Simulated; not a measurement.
**FeSe2 (Pnnm): seeking the equilibrium cell**

Where does the pressure of FeSe2 (Pnnm) vanish?

Method: DFT PBE, scalar-relativistic, plane waves, PAW.

**1. The system as given**

It takes space group Pnnm (No. 58, orthorhombic). The conventional cell has a = 4.800 Å, b = 5.782 Å, c = 3.583 Å, α = 90.00°, β = 90.00°, γ = 90.00°. Around Fe (site symmetry 2/m) lie 6 Se at 2.37 to 2.38 Å. Around Se (site symmetry m) lie 3 Fe at 2.37 to 2.38 Å and 1 Se at 2.54 Å.

Coordinates:

```xyz
6
Lattice="4.8002 0.0000 0.0000 0.0000 5.7823 0.0000 0.0000 0.0000 3.5834" Properties=species:S:1:pos:R:3 pbc="T T T"
Fe    0.0000    0.0000    0.0000
Fe    2.4001    2.8912    1.7917
Se    1.0210    2.1400    0.0000
Se    3.7792    3.6423    0.0000
Se    3.4211    0.7511    1.7917
Se    1.3791    5.0312    1.7917
```

Starting moments: Fe 4.00 μB.

**2. First run, at the start cell**

input.yaml

```yaml
crystal:
  lattice:
    - [4.8002, 0.0, 0.0]
    - [0.0, 5.7823, 0.0]
    - [0.0, 0.0, 3.5834]
  atoms:
    - { symbol: Fe, position: [0.0, 0.0, 0.0], spin: 4.0 }
    - { symbol: Fe, position: [0.5, 0.5, 0.5], spin: 4.0 }
    - { symbol: Se, position: [0.2127, 0.3701, 0.0] }
    - { symbol: Se, position: [0.7873, 0.6299, 0.0] }
    - { symbol: Se, position: [0.7127, 0.1299, 0.5] }
    - { symbol: Se, position: [0.2873, 0.8701, 0.5] }
basis:
  ecutwfc: 420
  ecutrho_ratio: 4
kpoints:
  mp_grid: { grid: [6, 6, 8] }
hamiltonian:
  xc: pbe
scf:
  occupations: { method: gaussian, width: 0.05 }
output:
  forces: true
  stress: true
  eigenvalues: true
  populations: true
magnetization:
  spin_polarized: true
relax:
  f_tol: 0.01
  max_steps: 60
  cell: { stress_tol: 0.04 }
```

Started as:

```sh
$ dft run input.yaml --threads 2 --pin off --max-ram 5120MiB --backend cpu --events-out ev --progress --plain --runs-dir out
```

What does the calculation give? Wanted: volume; pressure; conventional cell; gap on the mesh.

The runs gave:

| quantity | value |
| --- | --- |
| volume | 16.646 Å³/atom |
| pressure | 0.00 GPa |
| conventional cell | a = 4.803 Å, b = 5.777 Å, c = 3.599 Å, α = 90.00°, β = 90.00°, γ = 90.00° |
| gap on the mesh | 0.36 eV |

What this shows: The volume went from 16.58 to 16.65 Å³/atom (+0.4 %), where 0.00 GPa is left. A run loses the moments it was seeded with; other starts can end magnetic.

The gaps are Kohn-Sham values of a semilocal functional, not quasiparticle or optical gaps. Such gaps usually fall short of the measured ones.

Time and hardware: the PBE cell relaxation behind this (6 atoms in its input) took 4.1 min on 2 threads of Arm Neoverse V2, with a peak memory of 0.88 GiB. The host was shared with other jobs. The program was a development build.
